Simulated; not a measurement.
**How far is PAW off for LaPt2?**

```
CELL_PARAMETERS angstrom
0.00000 3.88700 3.88700
3.88700 0.00000 3.88700
3.88700 3.88700 0.00000
ATOMIC_POSITIONS crystal
La 0.50000 0.50000 0.50000
La 0.75000 0.75000 0.75000
Pt 0.12500 0.12500 0.12500
Pt 0.62500 0.12500 0.12500
Pt 0.12500 0.12500 0.62500
Pt 0.12500 0.62500 0.12500
```

Atom numbers follow the list: La1, La2, Pt3, Pt4, Pt5, Pt6.

Conventional cell: a = 7.774 Å, b = 7.774 Å, c = 7.774 Å, α = 90.00°, β = 90.00°, γ = 90.00°. Around La (atom 1) lie 12 Pt at 3.22 Å and 4 La at 3.37 Å. Pt (atom 3) is surrounded by 6 Pt at 2.75 Å.

The geometry is COD entry 2310886, unchecked; take it as a test cell.

No spin–orbit coupling, which matters for the heavy atoms here.

All numbers are computed: DFT, PBE, PAW with the program's default frozen-core files, scalar-relativistic; DFT, PBE, all-electron PAW with datasets made for the crystal, scalar-relativistic; DFT, PBE, all-electron LAPW, scalar-relativistic.

For PAW: a Γ-centred 8×8×8 k mesh, Fermi–Dirac smearing of 0.05 eV, cutoff 420 eV, no spin polarisation. The crystal-made all-electron datasets (AE datasets) take a cutoff of 280 eV at this cell. LAPW targets a basis error of 0.5 meV/atom. The runs share mesh, smearing and spin set-up. Plane-wave (PAW) pressures include the program's estimate of the Pulay term.

Stress and pressure are positive in compression.

Spin–orbit coupling is left out, which moves gradients at and beside heavy atoms by some per cent and at worst by a factor of two.

In a metal, gradients converge slowly with the k mesh: the values move by tens of per cent from one mesh to another, at times in sign, so only the comparison on one mesh counts.

Levels count from the Fermi level.

| quantity | PAW | AE datasets | LAPW |
| --- | --- | --- | --- |
| pressure (GPa) | 5.29 | 5.29 | 5.29 |
| highest filled level at K (eV) | -0.228 | -0.228 | -0.228 |
| lowest empty level at K (eV) | 0.690 | 0.691 | 0.691 |
| highest filled level at Γ (eV) | -1.503 | -1.503 | -1.503 |
| lowest empty level at Γ (eV) | 0.091 | 0.090 | 0.090 |
| highest filled level at X (eV) | -1.882 | -1.882 | -1.882 |
| lowest empty level at X (eV) | 0.178 | 0.178 | 0.178 |
| field gradient Vzz at Pt3 (10²¹ V/m²) | ? | ? | – |

Question: What belongs in the row "field gradient Vzz at Pt3 (10²¹ V/m²)", column "PAW"?

Answer: -19.94.

Question: What belongs in the row "field gradient Vzz at Pt3 (10²¹ V/m²)", column "AE datasets"?

Answer: -20.33.

Time and hardware: 3 timed runs behind this (inputs of 6 atoms) needed 26 s to 3.2 min of wall time each, on 2 threads (processor not recorded). The program was a development build.
